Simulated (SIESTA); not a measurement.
InF3 under changes of volume

One of the cells (14.677 Å³/atom); the others are scaled copies at fixed shape and fractional positions:

```
In F
1.0
     2.61937    1.51230    4.94001
    -2.61937    1.51230    4.94001
     0.00000   -3.02459    4.94001
In F
2 6
Cartesian
  0.0000 0.0000 7.4100
  0.0000 0.0000 0.0000
  -0.7633 1.5123 8.6450
  -1.6914 0.0951 6.1750
  0.9280 1.4172 6.1750
  0.7633 -1.5123 6.1750
  -0.9280 -1.4172 8.6450
  1.6914 -0.0951 8.6450
```

The cell comes from a database or a generator and needn't be the stable form of this composition.

| Property | Result |
| --- | --- |
| Program | SIESTA 5.4.2 |
| Functional | PBE |
| Potentials or basis | PseudoDojo 0.4 standard (PBE files) |
| Basis | DZP (energy shift 0.003 Ry; two zetas on semicore shells) |
| Grid cutoff | 800 Ry |
| Energy shift | 0.003 Ry |
| k mesh | 6 × 6 × 6 |
| Occupations | fermi-dirac, width 0.05 eV |
| Spin | no spin polarisation |

```csv
volume (Å³/atom),energy over the lowest point (meV/atom),pressure (GPa),gap on the mesh (eV),largest force (eV/Å)
13.525,84.87,16.8,4.59,0.875
13.813,57.96,13.3,4.43,0.696
14.101,36.85,10.2,4.28,0.542
14.677,9.84,5.0,3.98,0.262
14.964,?,?,?,?
15.252,0.00,0.6,3.70,0.027
```

What does the run at 14.964 Å³/atom give?

Energy over the lowest point 2.94 meV/atom; pressure 2.7 GPa; gap on the mesh 3.84 eV; largest force 0.140 eV/Å.

Worked out: A Birch-Murnaghan fit of order 3 (a polynomial in V^(-2/3)) to the other rows has its minimum at 15.35 Å³/atom, just outside them, with B0 = V·E''(V) = 100 GPa and B' = 4.3 at fixed shape and positions, which overstates the stiffness. It gives 3.00 meV/atom at 14.964 Å³/atom, against the run's 2.94, and -dE/dV = 2.7 GPa, against 2.7. A straight line through the other rows of the gap, of slope -7.41 eV per unit of ln V, gives 3.84 eV, against the run's 3.84.

Energies are extrapolated to zero smearing.

Caveats: spin-orbit coupling is left out, which moves the levels of the heavy elements; the basis of atomic orbitals isn't converged, which shifts pressures, moduli and gaps.

A mesh can miss the band edges.

Run times: 6 timed runs behind this (PBE single point; inputs of 8 atoms) took 2.1 to 2.4 min of wall time each (median 2.3 min), on one thread of Intel Xeon 6975P-C (Granite Rapids). Launch command of the longest: `siesta < InF3.fdf > InF3.out 2>&1`. The hosts were shared, so the times are rough.
